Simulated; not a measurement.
Ni3Sn:

```xyz
4
Lattice="0.0000 2.9900 2.9900 2.9900 0.0000 2.9900 2.9900 2.9900 0.0000" Properties=species:S:1:pos:R:3 pbc="T T T"
Sn    0.0000    0.0000    0.0000
Ni    4.4850    4.4850    4.4850
Ni    1.4950    1.4950    1.4950
Ni    2.9900    2.9900    2.9900
```

Base run:

| Property | Result |
| --- | --- |
| Program | unnamed code |
| Functional | RPBE |
| Potentials or basis | built-in PAW |
| Cutoff | 420 eV (not typed: the program's choice for these potentials) |
| k mesh | 8 × 8 × 8 |
| Occupations | gaussian, width 0.05 eV |
| Spin | collinear spin, ferromagnetic start |
| Starting moments | [0.0, 1.0, 1.0, 1.0] μB |

Its results: band gap on the k mesh none (metal or under the smearing width); pressure 1.0 GPa; net moment 0.00 μB per cell.

Task: The run is repeated on the same cell with these changes: functional from RPBE to PBEsol; occupations from gaussian, width 0.05 eV to gaussian, width 0.1 eV. What comes out?

Result: Band gap on the k mesh none (metal or under the smearing width); pressure -10.7 GPa; net moment 0.00 μB per cell.

Caveats: the PAW data sets come from PBE, with cores solved anew for the run's functional, which leaves a small shift of forces and pressure; the starting moments weren't kept.

Wall time of the runs with 4 atoms in the input: PBEsol single point, 8 s; RPBE single point, 10 s. They ran on 2 threads of Arm Neoverse V2. Launch command: `dft run input.yaml --threads 2 --pin off --max-ram 5632MiB --backend cpu --events-out ev --progress --plain --runs-dir out`. This isn't a like-for-like benchmark. The hosts were shared with other jobs. The program was a development build.
